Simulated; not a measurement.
## ThIr₂ (MgCu2-type structure)

**What was measured.** A cell as deposited of cubic ThIr2 (space group Fd-3m), temperature not stated, from the Crystallography Open Database (1979), has a = 7.642 Å and 18.60 Å³/atom.

Computed with an electronic-structure code (plane waves, PAW, 420 eV cutoff): PBE, scalar-relativistic, no spin polarisation, 8×8×8 k-mesh, Gaussian smearing of 0.05 eV. The datasets are the program's generated set soft_2.

```xyz
6
Lattice="0.0000 3.8538 3.8538 3.8538 0.0000 3.8538 3.8538 3.8538 0.0000" Properties=species:S:1:pos:R:3 pbc="T T T"
Th    5.7808    5.7808    5.7808
Th    3.8538    3.8538    3.8538
Ir    0.9635    0.9635    0.9635
Ir    0.9635    2.8904    2.8904
Ir    2.8904    0.9635    2.8904
Ir    2.8904    2.8904    0.9635
```

The start was a prototype's sites filled with these elements; the Crystallography Open Database holds the compound in this structure.

The cell above was scaled in volume, its shape and atoms being fixed by the lattice's symmetry. Energies are counted from the cell above.

The cell is relaxed to zero pressure at this level.

| V (Å³/atom) | ΔE (meV/atom) | P (GPa) |
| --- | --- | --- |
| 18.03 | 40.4 | 13.1 |
| 18.32 | 20.6 | 9.1 |
| 18.70 | 4.9 | 4.3 |
| 19.08 | 0.0 | 0.0 |
| 19.46 | ? | ? |
| 19.84 | 18.3 | -7.3 |
| 20.41 | 52.6 | -11.8 |
| 20.99 | 101.6 | -15.5 |

(1) Fill in the withheld row.

(2) What do the points give for the equilibrium volume, the bulk modulus and its pressure derivative (third-order Birch–Murnaghan)?

Answers:

(1) ΔE (meV/atom): 4.8, P (GPa): -3.9.

(2) V0 = 19.07 Å³/atom, B0 = 203 GPa, B0′ = 4.7.

B0·V0 = 203.5 GPa × 19.07 Å³ = 24.22 eV/atom sets the scale: near the minimum ΔE ≈ ½ B0 V0 x², with x = V/V0 − 1, and a pressure of 2.0 GPa squeezes the volume by about 1 %. At the ends of the curve: x = −5.5 % predicts 36.3 meV/atom and the run gives 40.4; x = +10.0 % predicts 121.9 meV/atom and the run gives 101.6. The lopsidedness is anharmonic: atoms resist being pushed together more than being pulled apart.

**Against experiment.** PBE gives 7.708 Å and 19.08 Å³/atom, +2.6 % in volume (+0.9 % in length) from the database's cell. PBE usually overestimates volumes by a few per cent. Spin–orbit coupling, left out, also moves the volume of such heavy elements' compounds.

No spin–orbit coupling, a notable omission for heavy elements. The run is a metal.

Timing: 8 of the runs behind this (PBE single point; inputs of 6 atoms) needed 3.2 to 28 s of wall time each (median 3.7 s), on 4 threads of Arm Neoverse V1. Launch command: `dft run input.yaml --threads 4 --pin off --max-ram 8192MiB --backend cpu --events-out ev --progress --plain --runs-dir out`. The hosts were shared, so the times are rough. The program was a development build.
